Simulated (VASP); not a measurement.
# ZrSe3 (P2_1/m) in VASP: further runs, part 2 of 2

VASP 6.6.1. The steps go on from the part before.

## Step 4: Relaxation of cell and atoms, LDA

Contents of INCAR:

```
ALGO = Normal ; EDIFF = 1E-6
EDIFFG = -0.01 ; ENCUT = 600
IBRION = 2 ; ISIF = 3
ISMEAR = 0 ; KPAR = 4
LASPH = T ; LCHARG = F
LREAL = F ; LWAVE = F
NELM = 80 ; NSW = 90
PREC = Accurate ; SIGMA = 0.03
```

Contents of KPOINTS:

```
k-points
0
Gamma
  6 8 4
```

Contents of POSCAR:

```
ZrSe3
1.0
    5.4109000000      0.0000000000      0.0000000000
    0.0000000000      3.7488000000      0.0000000000
   -1.2294209091      0.0000000000      9.3636349901
Zr Se
2 6
Direct
    0.2850000000      0.2500000000      0.6560000000
    0.7150000000      0.7500000000      0.3440000000
    0.7620000000      0.2500000000      0.5540000000
    0.2380000000      0.7500000000      0.4460000000
    0.4560000000      0.2500000000      0.1740000000
    0.5440000000      0.7500000000      0.8260000000
    0.8880000000      0.2500000000      0.1690000000
    0.1120000000      0.7500000000      0.8310000000
```

Potentials or basis: VASP PAW LDA potentials, release 64 (Zr_sv, Se).

Run with:

```console
> cat potpaw_LDA.64/Zr_sv/POTCAR potpaw_LDA.64/Se/POTCAR > POTCAR
> mpirun -np 4 vasp_std > vasp.out
```

It took 1.6 h on 4 MPI ranks of Intel Xeon Platinum 8375C at 2.90GHz (Ice Lake), shared host; peak memory 0.63 GiB.

It converged, with:

* Free energy: -52.3496 eV
* Relaxed volume: 22.15 Å³/atom
* Relaxed cell: a = 5.266 Å, b = 3.666 Å, c = 9.244 Å, α = 90.00°, β = 96.82°, γ = 90.00°
* Space group after relaxing (to 0.05 Å): P2_1/m (No. 11)
* Energy gained by relaxing: 12.7 meV/atom
* Ionic steps: 51
* Pressure after relaxing: 0.0 GPa
* Largest force after relaxing: 0.009 eV/Å
* Band gap on the k mesh: none (metal or under the smearing width)

Forces in eV/Å, atoms in the order of the input:
```
Zr  -0.003  0.000 -0.009
Zr   0.003  0.000  0.009
Se   0.000  0.000 -0.005
Se   0.000  0.000  0.005
Se   0.008  0.000  0.004
Se  -0.008  0.000 -0.004
Se   0.007  0.000  0.006
Se  -0.007  0.000 -0.006
```

The path:
| step | energy change (eV) | largest force (eV/Å) | pressure (GPa) | volume (Å³) |
| --- | --- | --- | --- | --- |
| 1 | 0.0000 | 0.2453 | -2.17 | 189.94 |
| 3 | -0.0455 | 0.4557 | 0.35 | 184.16 |
| 5 | -0.0732 | 0.2189 | -0.04 | 181.85 |
| 7 | -0.0837 | 0.1077 | 0.08 | 181.02 |
| 9 | -0.0894 | 0.1416 | -0.58 | 181.02 |
| 11 | -0.0932 | 0.1072 | 0.01 | 179.00 |
| 13 | -0.0942 | 0.0822 | -0.04 | 179.04 |
| 15 | -0.0958 | 0.0876 | 0.01 | 178.60 |
| 17 | -0.0980 | 0.0417 | 0.17 | 178.18 |
| 19 | -0.0993 | 0.0250 | -0.23 | 178.65 |
| 21 | -0.0999 | 0.0451 | -0.02 | 178.07 |
| 23 | -0.0999 | 0.0396 | -0.06 | 178.20 |
| 25 | -0.1004 | 0.0309 | 0.08 | 177.68 |
| 27 | -0.1006 | 0.0255 | -0.05 | 177.77 |
| 29 | -0.1007 | 0.0173 | 0.00 | 177.48 |
| 31 | -0.1007 | 0.0140 | -0.01 | 177.62 |
| 33 | -0.1007 | 0.0144 | -0.01 | 177.55 |
| 35 | -0.1009 | 0.0298 | 0.13 | 177.19 |
| 37 | -0.1010 | 0.0266 | 0.12 | 177.16 |
| 39 | -0.1011 | 0.0173 | 0.08 | 177.05 |
| 41 | -0.1012 | 0.0203 | 0.06 | 176.98 |
| 43 | -0.1014 | 0.0348 | -0.06 | 177.13 |
| 45 | -0.1015 | 0.0148 | 0.02 | 177.01 |
| 47 | -0.1016 | 0.0204 | 0.04 | 177.06 |
| 49 | -0.1016 | 0.0197 | -0.07 | 177.31 |
| 51 | -0.1016 | 0.0095 | -0.05 | 177.20 |

Final structure:
```
CELL_PARAMETERS angstrom
5.26641 0.00000 0.02843
0.00000 3.66593 0.00000
-1.14669 0.00000 9.17211
ATOMIC_POSITIONS crystal
Zr 0.28441 0.25000 0.66378
Zr 0.71559 0.75000 0.33622
Se 0.76237 0.25000 0.55681
Se 0.23763 0.75000 0.44319
Se 0.44754 0.25000 0.16721
Se 0.55246 0.75000 0.83279
Se 0.90660 0.25000 0.16250
Se 0.09340 0.75000 0.83750
```

Levels at points of the mesh, in eV from the Fermi level:
```
           k point  band 27  band 28  band 29  band 30  band 31  band 32  band 33  band 34
(0.00, 0.00, 0.00)    -0.61    -0.49    -0.13     0.31     0.77     1.08     2.93     3.08
(0.50, 0.00, 0.00)    -1.11    -0.86    -0.22    -0.16     0.14     0.38     1.27     1.43
(0.00, 0.50, 0.00)    -1.50    -1.50    -1.22    -1.22     2.37     2.37     3.15     3.15
(0.50, 0.50, 0.00)    -1.75    -1.75    -1.45    -1.45     0.08     0.08     2.57     2.57
(0.00, 0.00, 0.50)    -0.57    -0.53    -0.23     0.18     0.46     1.33     2.95     3.06
(0.50, 0.00, 0.50)    -1.54    -1.07    -0.37    -0.33    -0.05     0.18     1.29     1.43
(0.00, 0.50, 0.50)    -1.87    -1.87    -1.19    -1.19     2.42     2.42     3.15     3.15
(0.50, 0.50, 0.50)    -1.58    -1.58    -1.43    -1.43     0.08     0.08     2.68     2.68
```

## Step 5: Relaxation of cell and atoms, LDA

This run uses another cell than the first one, of 22.15 Å³/atom, 0.933 times its volume.

Changes to INCAR since step 4:

```diff
@@ -1,3 +1,3 @@
-ALGO = Normal ; EDIFF = 1E-6
-EDIFFG = -0.01 ; ENCUT = 600
+ALGO = Normal ; EDIFF = 1E-7
+EDIFFG = -0.005 ; ENCUT = 600
 IBRION = 2 ; ISIF = 3
```

KPOINTS is that of step 4.

Contents of POSCAR:

```
ZrSe3                                   
1.0
    5.2664092436      0.0000000000      0.0284283425
    0.0000000000      3.6659250865      0.0000000000
   -1.1466947596      0.0000000000      9.1721124932
  Zr              Se            
     2     6
Direct
     0.2844111382148849    0.2500000000000000    0.6637760834453446
     0.7155888617851149    0.7500000000000000    0.3362239165546556
     0.7623699868229253    0.2500000000000000    0.5568106498335772
     0.2376300131770744    0.7500000000000000    0.4431893501664229
     0.4475390327330037    0.2500000000000000    0.1672136969605474
     0.5524609672669962    0.7500000000000000    0.8327863030394527
     0.9066001628126772    0.2500000000000000    0.1625035063652044
     0.0933998371873230    0.7500000000000000    0.8374964936347956
```

Run with:

```console
> cat potpaw_LDA.64/Zr_sv/POTCAR potpaw_LDA.64/Se/POTCAR > POTCAR
> mpirun -np 4 vasp_std > vasp.out
```

It took 60 min on 4 MPI ranks of Intel Xeon Platinum 8375C at 2.90GHz (Ice Lake), shared host; peak memory 0.57 GiB.

The run converged. Its results:

```yaml
Free_energy: -52.3488 eV
Relaxed_volume: 22.18 Å³/atom
Relaxed_cell: a = 5.268 Å, b = 3.665 Å, c = 9.247 Å, α = 90.00°, β = 96.46°, γ = 90.00°
Space_group_after_relaxing_to_0.05_Å: P2_1/m (No. 11)
Energy_gained_by_relaxing: 0.1 meV/atom
Ionic_steps: 29
Pressure_after_relaxing: 0.0 GPa
Largest_force_after_relaxing: 0.004 eV/Å
Band_gap_on_the_k_mesh: none (metal or under the smearing width)
```

Forces on the atoms (eV/Å):
```
Zr  -0.001  0.000  0.000
Zr   0.001  0.000  0.000
Se   0.000  0.000 -0.001
Se   0.000  0.000  0.001
Se   0.003  0.000 -0.002
Se  -0.003  0.000  0.002
Se  -0.002  0.000 -0.004
Se   0.002  0.000  0.004
```

The path:
| step | energy change (eV) | largest force (eV/Å) | pressure (GPa) | volume (Å³) |
| --- | --- | --- | --- | --- |
| 1 | 0.0000 | 0.0096 | -0.03 | 177.20 |
| 2 | 0.0000 | 0.0096 | 0.03 | 177.09 |
| 3 | 0.0000 | 0.0095 | 0.03 | 177.11 |
| 4 | 0.0000 | 0.0092 | 0.01 | 177.14 |
| 5 | -0.0001 | 0.0134 | -0.01 | 177.17 |
| 6 | -0.0001 | 0.0131 | -0.01 | 177.17 |
| 7 | -0.0001 | 0.0119 | -0.01 | 177.19 |
| 8 | -0.0002 | 0.0110 | 0.00 | 177.23 |
| 9 | -0.0002 | 0.0133 | 0.01 | 177.30 |
| 10 | -0.0002 | 0.0321 | 0.02 | 177.46 |
| 11 | -0.0002 | 0.0184 | 0.01 | 177.35 |
| 12 | -0.0003 | 0.0165 | 0.01 | 177.39 |
| 13 | -0.0003 | 0.0116 | -0.01 | 177.49 |
| 14 | -0.0003 | 0.0105 | -0.01 | 177.52 |
| 15 | -0.0004 | 0.0103 | 0.00 | 177.52 |
| 16 | -0.0004 | 0.0138 | 0.03 | 177.52 |
| 17 | -0.0004 | 0.0085 | 0.01 | 177.56 |
| 18 | -0.0004 | 0.0094 | -0.03 | 177.63 |
| 19 | -0.0004 | 0.0075 | -0.03 | 177.61 |
| 20 | -0.0005 | 0.0116 | -0.01 | 177.56 |
| 21 | -0.0005 | 0.0093 | 0.00 | 177.52 |
| 22 | -0.0005 | 0.0117 | 0.04 | 177.41 |
| 23 | -0.0005 | 0.0099 | 0.04 | 177.44 |
| 24 | -0.0005 | 0.0089 | 0.03 | 177.44 |
| 25 | -0.0005 | 0.0069 | 0.01 | 177.43 |
| 26 | -0.0005 | 0.0090 | -0.03 | 177.42 |
| 27 | -0.0005 | 0.0078 | -0.01 | 177.43 |
| 28 | -0.0005 | 0.0058 | -0.01 | 177.42 |
| 29 | -0.0005 | 0.0041 | -0.01 | 177.40 |

Final structure:
```
Zr Se
1.0
     5.26807    0.00000    0.04483
     0.00000    3.66467    0.00000
    -1.11852    0.00000    9.17954
Zr Se
2 6
Direct
  0.28220 0.25000 0.66341
  0.71780 0.75000 0.33659
  0.76153 0.25000 0.55682
  0.23847 0.75000 0.44318
  0.45260 0.25000 0.16704
  0.54740 0.75000 0.83296
  0.91190 0.25000 0.16376
  0.08810 0.75000 0.83624
```

Levels at points of the mesh, in eV from the Fermi level:
```tsv
k point	band 28	band 29	band 30	band 31	band 32	band 33
(0.00, 0.00, 0.00)	-0.48	-0.11	0.32	0.78	1.08	2.93
(0.50, 0.00, 0.00)	-0.88	-0.21	-0.15	0.16	0.41	1.27
(0.00, 0.50, 0.00)	-1.49	-1.22	-1.22	2.37	2.37	3.16
(0.50, 0.50, 0.00)	-1.74	-1.45	-1.45	0.08	0.08	2.58
(0.00, 0.00, 0.50)	-0.50	-0.23	0.18	0.47	1.34	2.96
(0.50, 0.00, 0.50)	-1.09	-0.36	-0.32	-0.08	0.19	1.31
(0.00, 0.50, 0.50)	-1.86	-1.17	-1.17	2.43	2.43	3.16
(0.50, 0.50, 0.50)	-1.58	-1.44	-1.44	0.09	0.09	2.69
```

## Step 6: Relaxation of cell and atoms, PBE+D3(BJ)

Contents of INCAR:

```
SYSTEM = ZrSe3
PREC = Accurate
ENCUT = 600
EDIFF = 1E-6
ISMEAR = 0
SIGMA = 0.03
LREAL = .False.
LASPH = .True.
NELM = 80
ALGO = Normal
ISIF = 3
LWAVE = .False.
LCHARG = .False.
GGA = PE
IVDW = 12
IBRION = 2
NSW = 90
EDIFFG = -0.01
KPAR = 4
```

Contents of KPOINTS:

```
regular mesh
0
Gamma
  6 8 4
  0 0 0
```

Contents of POSCAR:

```
ZrSe3
1.0
    5.4109000000      0.0000000000      0.0000000000
    0.0000000000      3.7488000000      0.0000000000
   -1.2294209091      0.0000000000      9.3636349901
Zr Se
2 6
Direct
    0.2850000000      0.2500000000      0.6560000000
    0.7150000000      0.7500000000      0.3440000000
    0.7620000000      0.2500000000      0.5540000000
    0.2380000000      0.7500000000      0.4460000000
    0.4560000000      0.2500000000      0.1740000000
    0.5440000000      0.7500000000      0.8260000000
    0.8880000000      0.2500000000      0.1690000000
    0.1120000000      0.7500000000      0.8310000000
```

Potentials or basis: VASP PAW PBE potentials, release 64 (Zr_sv, Se).

Run with:

```console
> cat potpaw_PBE.64/Zr_sv/POTCAR potpaw_PBE.64/Se/POTCAR > POTCAR
> mpirun -np 4 vasp_std > vasp.out
```

Wall time 44 min (4 MPI ranks of AMD EPYC 7R43 (Zen 3), shared host); peak memory 0.67 GiB.

Results (log left out):

| Property | Result |
| --- | --- |
| Free energy | -49.7666 eV |
| Relaxed volume | 23.03 Å³/atom |
| Relaxed cell | a = 5.351 Å, b = 3.721 Å, c = 9.329 Å, α = 90.00°, β = 97.20°, γ = 90.00° |
| Space group after relaxing (to 0.05 Å) | P2_1/m (No. 11) |
| Energy gained by relaxing | 5.0 meV/atom |
| Ionic steps | 32 |
| Pressure after relaxing | 0.0 GPa |
| Largest force after relaxing | 0.006 eV/Å |
| Band gap on the k mesh | none (metal or under the smearing width) |
| Dispersion energy per atom | -0.417 eV |

Forces on the atoms (eV/Å):
```
Zr   0.000  0.000 -0.001
Zr   0.000  0.000  0.001
Se  -0.003  0.000  0.005
Se   0.003  0.000 -0.005
Se   0.001  0.000  0.004
Se  -0.001  0.000 -0.004
Se   0.001  0.000  0.001
Se  -0.001  0.000 -0.001
```

Step by step:
| step | energy change (eV) | largest force (eV/Å) | pressure (GPa) | volume (Å³) |
| --- | --- | --- | --- | --- |
| 1 | 0.0000 | 0.4724 | 0.38 | 189.94 |
| 2 | -0.0095 | 0.1895 | -1.35 | 191.49 |
| 3 | -0.0162 | 0.1441 | -0.69 | 190.87 |
| 4 | -0.0285 | 0.0667 | -0.20 | 188.78 |
| 5 | -0.0304 | 0.0806 | 0.10 | 187.59 |
| 6 | -0.0320 | 0.0536 | -0.10 | 187.62 |
| 7 | -0.0322 | 0.0673 | -0.20 | 187.64 |
| 8 | -0.0335 | 0.0559 | -0.08 | 187.14 |
| 9 | -0.0346 | 0.0664 | 0.21 | 185.99 |
| 10 | -0.0356 | 0.0588 | 0.16 | 185.87 |
| 11 | -0.0370 | 0.0644 | 0.02 | 185.51 |
| 12 | -0.0371 | 0.0700 | -0.01 | 185.42 |
| 13 | -0.0379 | 0.0543 | 0.00 | 185.31 |
| 14 | -0.0388 | 0.0478 | 0.03 | 185.01 |
| 15 | -0.0391 | 0.0278 | -0.06 | 185.03 |
| 16 | -0.0392 | 0.0259 | -0.15 | 185.05 |
| 17 | -0.0392 | 0.0192 | -0.12 | 185.04 |
| 18 | -0.0394 | 0.0199 | -0.02 | 184.70 |
| 19 | -0.0394 | 0.0209 | 0.00 | 184.58 |
| 20 | -0.0394 | 0.0242 | 0.08 | 184.35 |
| 21 | -0.0394 | 0.0215 | 0.03 | 184.54 |
| 22 | -0.0394 | 0.0213 | 0.03 | 184.56 |
| 23 | -0.0395 | 0.0190 | 0.01 | 184.51 |
| 24 | -0.0396 | 0.0230 | -0.02 | 184.34 |
| 25 | -0.0397 | 0.0196 | 0.05 | 184.18 |
| 26 | -0.0397 | 0.0194 | 0.06 | 184.19 |
| 27 | -0.0398 | 0.0195 | 0.00 | 184.28 |
| 28 | -0.0398 | 0.0197 | -0.03 | 184.32 |
| 29 | -0.0399 | 0.0124 | 0.00 | 184.27 |
| 30 | -0.0399 | 0.0111 | 0.03 | 184.21 |
| 31 | -0.0399 | 0.0100 | -0.04 | 184.33 |
| 32 | -0.0399 | 0.0056 | -0.02 | 184.28 |

Final structure:
```cif
data_structure
_symmetry_space_group_name_H-M 'P 1'
_symmetry_Int_Tables_number 1
_cell_length_a 5.3510
_cell_length_b 3.7206
_cell_length_c 9.3294
_cell_angle_alpha 90.000
_cell_angle_beta 97.196
_cell_angle_gamma 90.000
_cell_volume 184.28
loop_
_atom_site_label
_atom_site_type_symbol
_atom_site_fract_x
_atom_site_fract_y
_atom_site_fract_z
_atom_site_occupancy
Zr1 Zr 0.28509 0.25000 0.66121 1
Zr2 Zr 0.71491 0.75000 0.33879 1
Se1 Se 0.76310 0.25000 0.55627 1
Se2 Se 0.23690 0.75000 0.44373 1
Se3 Se 0.44723 0.25000 0.17027 1
Se4 Se 0.55277 0.75000 0.82973 1
Se5 Se 0.89337 0.25000 0.15990 1
Se6 Se 0.10663 0.75000 0.84010 1
```

Levels at points of the mesh, in eV from the Fermi level:
| k point | band 28 | band 29 | band 30 | band 31 | band 32 | band 33 |
| --- | --- | --- | --- | --- | --- | --- |
| (0.00, 0.00, 0.00) | -0.64 | -0.24 | 0.06 | 0.65 | 1.01 | 2.69 |
| (0.50, 0.00, 0.00) | -0.72 | -0.43 | -0.32 | 0.03 | 0.40 | 1.14 |
| (0.00, 0.50, 0.00) | -1.66 | -1.31 | -1.31 | 2.30 | 2.30 | 2.89 |
| (0.50, 0.50, 0.00) | -1.93 | -1.44 | -1.44 | 0.20 | 0.20 | 2.41 |
| (0.00, 0.00, 0.50) | -0.66 | -0.30 | -0.06 | 0.46 | 1.20 | 2.74 |
| (0.50, 0.00, 0.50) | -0.99 | -0.53 | -0.49 | 0.07 | 0.23 | 1.13 |
| (0.00, 0.50, 0.50) | -1.95 | -1.29 | -1.29 | 2.35 | 2.35 | 2.90 |
| (0.50, 0.50, 0.50) | -1.70 | -1.51 | -1.51 | 0.21 | 0.21 | 2.51 |

## Step 7: Overview

| level | potentials or basis | gap on the mesh (eV) | pressure (GPa) | relaxed volume (Å³/atom) |
| --- | --- | --- | --- | --- |
| PBEsol | VASP PAW PBE potentials, release 64 (Zr_sv, Se) | none | 0.0 | 23.41 |
| LDA | VASP PAW LDA potentials, release 64 (Zr_sv, Se) | none | 0.0 | 22.18 |
| PBE+D3(BJ) | VASP PAW PBE potentials, release 64 (Zr_sv, Se) | none | 0.0 | 23.03 |

Alike in all rows: task relaxation of cell and atoms; no spin polarisation; cell relaxed; k mesh 6 × 8 × 4; cutoff (eV) 600; smearing gaussian 0.03 eV.

Caveats: the PAW data sets were made with another functional, which shifts forces and pressure a little (some runs); this functional lacks dispersion, which binds the layers, so the pressure and a relaxed spacing across them are unreliable (some runs).

Total energies depend on the potentials used, so only differences within one code and one set of settings carry meaning.
